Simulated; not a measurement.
**NbW: the effect of functional**

NbW:

```
W Nb
1.0
     1.64915   -2.31822    0.00000
     1.64915    2.31822    0.00000
     0.00000    0.00000    4.68868
W Nb
1 1
Direct
  0.50000 0.50000 0.50000
  0.00000 0.00000 0.00000
```

The cell comes from a database or a generator and needn't be the stable form of this composition.

The cell isn't the ideal one: volume scaled by 1.06.

Alike in all runs:

* Program: an electronic-structure code
* Task: single point
* Potentials or basis: all-electron LAPW, scalar-relativistic
* Cutoff: 259 eV (chosen from the basis error)
* Basis error allowed: 0.001 eV/atom
* k mesh: 10 × 10 × 6
* Occupations: fermi-dirac, width 0.05 eV
* Spin: no spin polarisation

```tsv
functional	pressure (GPa)
LDA	-22.3
PBEsol	-18.1
r2SCAN	?
```

What does the run with functional r2SCAN give?

Pressure -14.2 GPa.

Run times: 3 timed runs behind this (inputs of 2 atoms) took 42 s to 1.8 min of wall time each, on one thread of AMD EPYC 7R43 (Zen 3) or Intel Xeon at 2.5 GHz (Skylake/Cascade Lake). The hosts were shared, so the times are rough. The program was a development build.
